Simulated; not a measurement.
# SnAs: the cost of one run

Computed with an electronic-structure code (DFT PBE, scalar-relativistic, plane waves, PAW, unless a step's input says otherwise).

The COD entry's cell or inner coordinates are ideal or old and differ from later refinements, so a difference from it is no clean test against experiment.

1 further run of the same task is left out (set aside as unsound or not needed).

**1. The structure to begin with**

The structure is cubic, space group Fm-3m (No. 225). Conventional cell: a = 5.802 Å, b = 5.802 Å, c = 5.802 Å, α = 90.00°, β = 90.00°, γ = 90.00°. Sn (site symmetry m-3m) has 6 As at 2.90 Å as nearest neighbours. As (site symmetry m-3m) is surrounded by 6 Sn at 2.90 Å.

Structure file:

```
CELL_PARAMETERS angstrom
0.00000 2.90124 2.90124
2.90124 0.00000 2.90124
2.90124 2.90124 0.00000
ATOMIC_POSITIONS crystal
Sn 0.00000 0.00000 0.00000
As 0.50000 0.50000 0.50000
```

It is the result of an earlier relaxation at this level (volume 24.42 Å³/atom; gap on the mesh: none (metal)).

**2. Bands, states and charges**

File input.yaml:

```yaml
crystal:
  lattice:
    - [0.0, 2.9012385317, 2.9012385317]
    - [2.9012385317, 0.0, 2.9012385317]
    - [2.9012385317, 2.9012385317, 0.0]
  atoms:
    - { symbol: Sn, position: [0.0, 0.0, 0.0] }
    - { symbol: As, position: [0.5, 0.5, 0.5] }
basis:
  ecutwfc: 420
kpoints:
  mp_grid: { grid: [12, 12, 12] }
  band_path:
    path:
      - [[0.0, 0.0, 0.0], [0.5, 0.0, 0.5], [0.625, 0.25, 0.625]]
      - [[0.375, 0.375, 0.75], [0.0, 0.0, 0.0], [0.5, 0.5, 0.5], [0.5, 0.25, 0.75], [0.5, 0.0, 0.5]]
    npoints: 14
hamiltonian:
  xc: pbe
scf:
  occupations: { method: gaussian, width: 0.1 }
  n_extra_bands: 6
output:
  forces: true
  stress: true
  eigenvalues: true
  populations: true
  dos: { projected: true, de: 0.02, nscf_kmesh: { grid: [18, 18, 18] } }
  bader: true
```

Command:

```console
dft run input.yaml --threads 1 --pin off --max-ram 2560MiB --backend cpu --events-out ev --progress --plain --runs-dir out
```

What time and memory should one allow on 1 thread of Intel Xeon Platinum 8488C (Sapphire Rapids), shared host?

About 17 s, with a peak of 0.46 GiB.
